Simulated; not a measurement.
Write the native input for the program that does the following.

| Property | Result |
| --- | --- |
| Task | projected density of states |
| Functional | LDA |
| Potentials or basis | built-in PAW |
| Cutoff | 420 eV (not typed: the program's choice for these potentials) |
| k mesh | 10 × 10 × 10 |
| Occupations | fermi-dirac, width 0.05 eV |
| Spin | collinear spin, ferromagnetic start |
| Starting moments | [3.0, 0.0] μB |
| Hubbard terms | Cr d U = 4 eV |
| Hubbard projectors | ortho-atomic (the default) |
| Double counting | fll (the default) |

Crystal: CrN.

```
Cr N
1.0
     0.00000    2.19986    2.19986
     2.19986    0.00000    2.19986
     2.19986    2.19986    0.00000
Cr N
1 1
Direct
  0.75000 0.75000 0.75000
  0.00000 0.00000 0.00000
```

The cell comes from a database or a generator and needn't be the stable form of this composition.

These files were run (other wordings do the same):

input.yaml

```yaml
crystal:
  lattice:
    - [0.0, 2.19985822, 2.19985822]
    - [2.19985822, 0.0, 2.19985822]
    - [2.19985822, 2.19985822, 0.0]
  atoms:
    - { symbol: Cr, position: [0.75, 0.75, 0.75], spin: 3.0 }
    - { symbol: "N", position: [0.0, 0.0, 0.0] }
hamiltonian:
  xc: lda
  pseudopotentials: { kind: paw }
  hubbard: { sites: [{ species: Cr, l: d, u_eff: 4.0 }] }
magnetization:
  spin_polarized: true
kpoints:
  mp_grid: { grid: [10, 10, 10] }
scf:
  occupations: { method: fermi_dirac, width: 0.05 }
  n_extra_bands: 6
output:
  forces: true
  stress: true
  eigenvalues: true
  dos: { projected: true, de: 0.05, nscf_kmesh: { grid: [15, 15, 15] } }
```

Potentials or basis: built-in PAW.

The run is started by

```sh
$ dft run input.yaml --threads 2 --pin off --max-ram 5632MiB --backend cpu --events-out ev --progress --plain --runs-dir out
```

Results of the run:

* Pressure: 10.8 GPa
* Band gap on the k mesh: none (metal or under the smearing width)
* Net moment: 2.95 μB per cell
* Absolute moment: 3.58 μB per cell
* Site moments: Cr +2.47; N -0.30 μB
* Density of states at the Fermi level: 0.96 states/eV per cell

Caveat: the magnetic or orbital state may not be the lowest; the pressure holds a Pulay correction of +0.7 GPa for the finite cutoff; a cell with one magnetic atom can't hold antiferromagnetic order, which such compounds often take; the PAW data sets come from PBE, with cores solved anew for the run's functional, which leaves a small shift of forces and pressure; the density of states is complete only up to the lowest level of the last band computed.

Wall time 6.6 s on 2 threads of Arm Neoverse V2 (shared host), peak memory 0.31 GiB.
